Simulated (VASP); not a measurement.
## HgS: relaxation of cell and atoms with PBE0

Crystal: HgS.

```
CELL_PARAMETERS angstrom
0.00000 2.92585 2.92585
2.92585 0.00000 2.92585
2.92585 2.92585 0.00000
ATOMIC_POSITIONS crystal
Hg 0.00000 0.00000 0.00000
S 0.75000 0.75000 0.75000
```

Measurements of this composition are mostly on another form, of space group No. 152.

- Program: VASP 6.6.1
- Task: relaxation of cell and atoms
- Functional: PBE0
- Potentials or basis: VASP PAW PBE potentials, release 64 (Hg, S)
- Cutoff: 600 eV
- k mesh: 4 × 4 × 4
- Occupations: fermi-dirac, width 0.05 eV
- Spin: no spin polarisation
- Grid for exact exchange (PRECFOCK): Normal
- Exchange at q = 0: truncated
- Further INCAR settings: ALGO = Normal; EDIFF = 1e-06; IBRION = 2; EDIFFG = -0.01; NSW = 40; ISIF = 3

| Quantity | Value |
| --- | --- |
| Relaxed volume | 26.09 Å³/atom |
| Relaxed cell | a = 4.194 Å, b = 4.194 Å, c = 4.194 Å, α = 60.00°, β = 60.00°, γ = 60.00° |
| Space group after relaxing (to 0.05 Å) | F-43m (No. 216) |
| Energy gained by relaxing | 8.4 meV/atom |
| Ionic steps | 3 |
| Pressure after relaxing | 0.0 GPa |
| Band gap on the k mesh | 1.06 eV, direct |

The path:
| step | energy change (eV) | largest force (eV/Å) | pressure (GPa) | volume (Å³) |
| --- | --- | --- | --- | --- |
| 1 | 0.0000 | 0.0000 | 2.67 | 50.09 |
| 2 | -0.0132 | 0.0000 | -1.10 | 53.19 |
| 3 | -0.0168 | 0.0000 | 0.01 | 52.17 |

Final structure:
```xyz
2
Lattice="0.0000 2.9658 2.9658 2.9658 0.0000 2.9658 2.9658 2.9658 0.0000" Properties=species:S:1:pos:R:3 pbc="T T T"
Hg    0.0000    0.0000    0.0000
S     4.4486    4.4486    4.4486
```

Levels at points of the mesh, in eV from the valence-band top:
| k point | band 5 | band 6 | band 7 | band 8 | band 9 | band 10 | band 11 | band 12 | band 13 |
| --- | --- | --- | --- | --- | --- | --- | --- | --- | --- |
| (0.00, 0.00, 0.00) | -7.04 | -7.04 | 0.00 | 0.00 | 0.00 | 1.06 | 7.84 | 7.84 | 7.84 |
| (0.50, 0.00, 0.00) | -6.98 | -6.63 | -5.65 | -1.00 | -1.00 | 3.24 | 8.57 | 8.57 | 8.74 |
| (0.50, 0.50, 0.00) | -6.90 | -6.60 | -5.11 | -2.38 | -2.38 | 4.92 | 5.02 | 10.38 | 12.22 |

Wall time 30 min on 1 thread of Intel(R) Xeon(R) Platinum 8375C CPU @ 2.90GHz (Ice Lake) (shared host), peak memory 0.23 GiB.

Caveat: the k mesh is coarse (spacing up to 0.46 Å⁻¹), so the values aren't converged, least of all with exact exchange; the PAW data sets were made with another functional, which shifts forces and pressure a little; spin-orbit coupling is left out, which moves the levels of the heavy elements. Zero-point motion and thermal expansion aren't in these numbers.
